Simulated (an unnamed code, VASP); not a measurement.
## Two plane-wave programs on BaO

File INCAR:

```
PREC = Accurate
ENCUT = 520
EDIFF = 1E-7
ISMEAR = 0
SIGMA = 0.02
LREAL = F
LASPH = T
NELM = 100
ALGO = Normal
ISIF = 2
LWAVE = F
LCHARG = T
GGA = PE
LELF = T
LVHAR = T
NBANDS = 24
```

Contents of KPOINTS:

```
Automatic mesh
0
Gamma
  9 9 4
```

The input POSCAR:

```
BaO
1.0
    4.0027679669      0.0000000000      0.0000000000
   -2.0013839835      3.4664987448      0.0000000000
    0.0000000000      0.0000000000      6.7754386992
Ba O
2 2
Direct
    0.3333333300      0.6666666700      0.2500000000
    0.6666666700      0.3333333300      0.7500000000
    0.0000000000      0.0000000000      0.5000000000
    0.0000000000      0.0000000000      0.0000000000
```

Input for the unnamed code:

```yaml
crystal:
  lattice:
    - [4.0027679669, 0.0, 0.0]
    - [-2.0013839835, 3.4664987448, 0.0]
    - [0.0, 0.0, 6.7754386992]
  atoms:
    - { symbol: Ba, position: [0.33333333, 0.66666667, 0.25] }
    - { symbol: Ba, position: [0.66666667, 0.33333333, 0.75] }
    - { symbol: O, position: [0.0, 0.0, 0.5] }
    - { symbol: O, position: [0.0, 0.0, 0.0] }
basis:
  ecutwfc: 420
kpoints:
  mp_grid: { grid: [9, 9, 4] }
hamiltonian:
  xc: pbe
scf:
  occupations: { method: gaussian, width: 0.02 }
output:
  forces: true
  stress: true
  eigenvalues: true
```

Alike in both runs: task single point; functional PBE; k mesh 9 × 9 × 4; occupations gaussian, width 0.02 eV; no spin polarisation.

|  | VASP | unnamed code |
| --- | --- | --- |
| version | VASP 6.6.1 | unnamed code |
| potentials or method | VASP PAW PBE potentials, release 64 (Ba_sv, O) | scalar-relativistic, plane waves, PAW |
| plane-wave cutoff (eV) | 520 | 420 |
| valence electrons in the cell | 32 | 32 |

|  | VASP | unnamed code | unnamed code less VASP |
| --- | --- | --- | --- |
| gap on the k mesh at the Fermi level (eV) | 2.31 | 2.41 | +0.106 |
| least direct gap on the mesh (eV) | 2.45 | 2.49 | +0.040 |
| pressure (GPa) | -4.9 | -6.0 | -1.08 |
| largest component of the traceless stress (GPa) | 1.63 | 1.67 | +0.038 |

With one functional, cell and mesh, what is left measures potentials, basis and numerics.

Caveats: spin-orbit coupling is left out, which moves the levels of the heavy elements; an odd mesh through Γ misses points on the zone boundary, where band edges often lie.
